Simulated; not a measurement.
The system is Al2O3.

```
Al O
1.0
     2.39880    1.38495    4.46271
    -2.39880    1.38495    4.46271
     0.00000   -2.76990    4.46271
Al O
4 6
Direct
  0.69320 0.69320 0.69320
  0.30680 0.30680 0.30680
  0.50000 0.50000 0.50000
  0.00000 0.00000 0.00000
  0.10797 0.39604 0.72036
  0.27964 0.89203 0.60396
  0.60396 0.27964 0.89203
  0.39604 0.72036 0.10797
  0.72036 0.10797 0.39604
  0.89203 0.60396 0.27964
```

Measurements of this composition are mostly on another form, of space group No. 167.

Base run:

```yaml
Program: an electronic-structure code
Functional: PBE
Potentials_or_basis: built-in PAW
Cutoff: "420 eV (not typed: the program's choice for these potentials)"
k_mesh: 7 × 7 × 7
Occupations: gaussian, width 0.014 eV
Spin: no spin polarisation
```

Its results: band gap on the k mesh 6.07 eV, indirect (least direct gap 6.09 eV); pressure 8.0 GPa; largest force 0.249 eV/Å.

After a change of settings the same cell gave: band gap on the k mesh 6.94 eV, indirect (least direct gap 6.95 eV); pressure 0.8 GPa; largest force 0.043 eV/Å. Which change was it?
A. occupations from gaussian, width 0.014 eV to gaussian, width 0.013 eV
B. k mesh from 7 × 7 × 7 to 5 × 5 × 5; occupations from gaussian, width 0.014 eV to fermi-dirac, width 0.05 eV
C. functional from PBE to r2SCAN; cutoff from 420 eV (not typed: the program's choice for these potentials) to 500 eV (not typed: the program's choice for these potentials); occupations from gaussian, width 0.014 eV to fermi-dirac, width 0.05 eV

C.

Caveats: odd divisions of the mesh miss points on the zone boundary, where band edges often lie, so the gap on the mesh can be too wide (some runs); the PAW data sets come from PBE, with cores solved anew for the run's functional, which leaves a small shift of forces and pressure (some runs).

Wall-clock times with 10 atoms in the input: PBE single point (2 runs), 2.4 to 2.5 s each on 4 threads of Arm Neoverse V2; PBE band structure, 4.4 s on 4 threads of Arm Neoverse V1; r2SCAN band structure, 15 s on 4 threads of Arm Neoverse V2. Launch command: `dft run input.yaml --threads 4 --pin off --max-ram 11264MiB --backend cpu --events-out ev --progress --plain --runs-dir out`. This isn't a like-for-like benchmark. The hosts were shared, so the times are rough. The program was a development build.
